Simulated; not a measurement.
# TePt: energy and pressure over a range of volumes

One table from this session's results is given with a row withheld; the runs are named, their logs left out.

Computed with an electronic-structure code (DFT LDA, scalar-relativistic, unless a step's input says otherwise).

## The system as given

Symmetry: P6_3/mmc, No. 194, hexagonal system. The conventional cell has a = 4.111 Å, b = 4.111 Å, c = 5.446 Å, α = 90.00°, β = 90.00°, γ = 120.00°. Around Te (site symmetry -6m2) lie 6 Pt at 2.74 Å. Around Pt (site symmetry -3m) lie 2 Pt at 2.72 Å and 6 Te at 2.74 Å.

Coordinates:

```cif
data_structure
_symmetry_space_group_name_H-M 'P6_3/mmc'
_symmetry_Int_Tables_number 194
_cell_length_a 4.1110
_cell_length_b 4.1110
_cell_length_c 5.4460
_cell_angle_alpha 90.000
_cell_angle_beta 90.000
_cell_angle_gamma 120.000
_cell_volume 79.71
loop_
_atom_site_label
_atom_site_type_symbol
_atom_site_symmetry_multiplicity
_atom_site_Wyckoff_symbol
_atom_site_fract_x
_atom_site_fract_y
_atom_site_fract_z
_atom_site_occupancy
Te1 Te 2 c 0.33333 0.66667 0.25000 1
Pt1 Pt 2 a 0.00000 0.00000 0.00000 1
```

The file gives the conventional cell by its symmetry; the runs use the cell typed in the input.

Atoms are numbered in the order of the input: Te1, Te2, Pt3, Pt4.

The first run:

input.yaml reads:

```yaml
crystal:
  lattice:
    - [4.0554389493, 0.0, 0.0]
    - [-2.0277194746, 3.5121131535, 0.0]
    - [0.0, 0.0, 5.3723963827]
  atoms:
    - { symbol: Te, position: [0.3333333333, 0.6666666667, 0.25] }
    - { symbol: Te, position: [0.6666666667, 0.3333333333, 0.75] }
    - { symbol: Pt, position: [0.0, 0.0, 0.0] }
    - { symbol: Pt, position: [0.0, 0.0, 0.5] }
kpoints:
  mp_grid: { grid: [9, 9, 6] }
  band_path:
    path:
      - [0.0, 0.0, 0.0]
      - [0.5, 0.0, 0.0]
      - [0.3333333333, 0.3333333333, 0.0]
      - [0.0, 0.0, 0.0]
      - [0.0, 0.0, 0.5]
      - [0.5, 0.0, 0.5]
      - [0.3333333333, 0.3333333333, 0.5]
      - [0.0, 0.0, 0.5]
      - [0.5, 0.0, 0.5]
    npoints: 5
scf:
  occupations: { method: fermi_dirac, width: 0.05 }
hamiltonian:
  xc: lda
  pseudopotentials: { kind: all_electron, lapw: { basis_error: 0.001 } }
output:
  forces: true
  stress: true
  eigenvalues: true
```

Run with:

```sh
$ dft run input.yaml --threads 1 --pin off --max-ram 4096MiB --backend cpu --events-out ev --progress --plain --runs-dir out
```

Among the steps run: Volume × 0.96, LAPW; Volume × 0.96, PAW; Volume × 0.96, crystal datasets; Volume × 0.99, LAPW; Volume × 0.99, PAW; Volume × 0.99, crystal datasets; Volume × 1.02, LAPW; Volume × 1.02, PAW; Volume × 1.02, crystal datasets; Volume × 1.06, LAPW; Volume × 1.06, PAW; Volume × 1.06, crystal datasets.

One of the session's tables, all rows but one given; the rest of the session is left out.

| method | volume (Å³/atom) | pressure (GPa) |
| --- | --- | --- |
| LAPW | 19.130 | 17.03 |
| LAPW | 19.728 | 10.55 |
| LAPW | 20.326 | 5.09 |
| LAPW | 21.123 | -0.87 |
| PAW | 19.130 | 17.00 |
| PAW | 19.728 | ? |
| PAW | 20.326 | 5.07 |
| PAW | 21.123 | -0.89 |
| crystal datasets | 19.130 | 17.03 |
| crystal datasets | 19.728 | 10.55 |
| crystal datasets | 20.326 | 5.09 |
| crystal datasets | 21.123 | -0.87 |

Estimate the missing values for PAW, 19.728.

As computed: pressure (GPa): 10.52. In the column «pressure (GPa)» it lies between crystal datasets, 20.326 (5.09) and LAPW, 19.728 (10.55).

Limits of these values: Shape and positions are held, so a fully relaxed modulus can be lower. Warnings in the runs' records: gradients without spin orbit, crystal datasets made.

Cost: 12 timed runs behind this (inputs of 4 atoms) needed 11 s to 2.2 min of wall time each (median 23 s), on one thread of Arm Neoverse V1. The hosts were shared, and the program was a development build.
